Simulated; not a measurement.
TiNi:

```
Ni Ti
1.0
     2.98807    0.00000    0.00000
     0.00000    2.98807    0.00000
     0.00000    0.00000    2.98807
Ni Ti
1 1
Direct
  0.00000 0.00000 0.00000
  0.50000 0.50000 0.50000
```

The cell comes from a database or a generator and needn't be the stable form of this composition.

Base run:

* Program: an electronic-structure code
* Functional: PBE
* Potentials or basis: all-electron LAPW, scalar-relativistic
* Cutoff: 280 eV (chosen from the basis error)
* Basis error allowed: 0.001 eV/atom
* k mesh: 9 × 9 × 9
* Occupations: gaussian, width 0.022 eV
* Spin: collinear spin, ferromagnetic start
* Starting moments: [1.0, 1.0] μB

Its results: pressure 3.8 GPa; net moment 0.35 μB per cell.

Q: The run is repeated on the same cell with these changes: functional from PBE to PBEsol; occupations from gaussian, width 0.022 eV to fermi-dirac, width 0.05 eV. What comes out?

A: Pressure -3.1 GPa; net moment 0.00 μB per cell.

Caveats: the starting moments weren't kept (some runs).

Wall-clock times with 2 atoms in the input: PBE single point, 18 s; PBEsol band structure, 20 s. They ran on 2 threads of Arm Neoverse V1. Each time covers all that its run computed. The hosts were shared with other jobs. The program was a development build.
